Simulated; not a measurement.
A run of the program:

input

```
crystal:
  lattice:
    - [3.188725, 0.0, 0.0]
    - [0.0, 3.188725, 0.0]
    - [0.0, 0.0, 3.309863]
  atoms:
    - { symbol: Au, position: [0.0, 0.0, 0.0] }
    - { symbol: Mn, position: [0.5, 0.5, 0.5], spin: 3.999, spin_axis: [2.828, 2.828, 0.0] }
hamiltonian:
  xc: hse06
  pseudopotentials: { kind: paw_fr }
magnetization:
  noncollinear: true
  spin_orbit: true
kpoints:
  mp_grid: { grid: [4, 4, 4] }
scf:
  occupations: { method: fermi_dirac, width: 0.05 }
output:
  forces: true
  stress: true
  eigenvalues: true
```

Hardware: 1 × NVIDIA H100 80GB HBM3 with 2 threads of AMD EPYC 7R13 Processor (Zen 3), on a shared host.

Question: Estimate the wall time of this run.

Answer: Wall time 2 min on 1 × NVIDIA H100 80GB HBM3 with 2 threads of AMD EPYC 7R13 Processor (Zen 3), on a shared host, peak memory 1.9 GiB. Counts: scf iterations 37, plane waves 675, k points 21, bands 42.
